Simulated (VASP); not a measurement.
Runs of VASP 6.6.1 on BiO. It takes space group R3m (No. 160, trigonal). Conventional cell: a = 4.000 Å, b = 4.000 Å, c = 9.367 Å, α = 90.00°, β = 90.00°, γ = 120.00°. Around Bi (site symmetry 3m) lie 4 O at 2.41 to 2.44 Å. Around O (site symmetry 3m) lie 4 Bi at 2.41 to 2.44 Å. The cell comes from a database or a generator and needn't be the stable form of this composition.

```csv
task,level,potentials or basis,cell,k mesh,cutoff (eV),smearing,ladder,by perturbation theory,mesh quality,gap on the mesh (eV),pressure (GPa),relaxed volume (Å³/atom),largest force (eV/Å)
single point,PBE,"VASP PAW PBE potentials, release 64 (Bi_d_GW, O_GW)",as given,4 × 4 × 4,500,gaussian 0.02 eV,-,-,coarse,none,0.2,-,0.05
single point,PBE,"VASP PAW PBE potentials, release 64 (Bi_d_GW, O_GW)",as given,5 × 5 × 5,500,gaussian 0.02 eV,-,-,coarse,none,0.0,-,0.02
single point,PBEsol,"VASP PAW PBE potentials, release 64 (Bi_d, O)",as given,8 × 8 × 8,520,fermi-dirac 0.05 eV,free,-,not flagged,none,(a),-,0.04
relaxation of cell and atoms,PBE+D3(BJ),"VASP PAW PBE potentials, release 64 (Bi_d, O)",relaxed,8 × 8 × 8,600,fermi-dirac 0.05 eV,gaps,-,not flagged,none,0.0,21.20,-
single point,PBE,"VASP PAW PBE potentials, release 64 (Bi_d_GW, O_GW)",as given,3 × 3 × 3,500,gaussian 0.02 eV,-,-,coarse,none,-0.5,-,0.04
relaxation of cell and atoms,PBE,"VASP PAW PBE potentials, release 64 (Bi_d, O)",relaxed,8 × 8 × 8,600,fermi-dirac 0.05 eV,gaps,-,not flagged,none,0.0,(b),0.02
```

Alike in all rows: no spin polarisation.

**Question.** Fill in the values left out.

**Answer.** (a) -2.9; (b) 21.74.

Caveats: some runs use coarse meshes; spin-orbit coupling is left out, which moves the levels of the heavy elements; an odd number of electrons without spin polarisation forces a metal; a magnetic or distorted state may lie lower; the cutoff is under 1.25 times the usual one of these potentials, so pressure, stress and relaxed cells hold a basis-set (Pulay) error (some runs); the PAW data sets were made with another functional, which shifts forces and pressure a little (some runs); pairwise dispersion overbinds metals, which lowers pressure and volume (some runs).

A k mesh can miss the band edges, and the runs leave out spin-orbit coupling on Bi.

A gap of «none» marks a metal or a gap under the smearing width.

Not every run made on this cell is shown here.

Wall-clock times with 2 atoms in the input: PBE single point (3 runs), 10 to 25 s each; PBEsol single point, 46 s; PBE cell relaxation, 51 s; PBE+D3(BJ) cell relaxation, 93 s. They ran on one MPI rank of various AMD EPYC and Intel Xeon processors. Launch command: `mpirun -np 1 vasp_std > vasp.out`. Each time covers all that its run computed. The hosts were shared with other jobs.
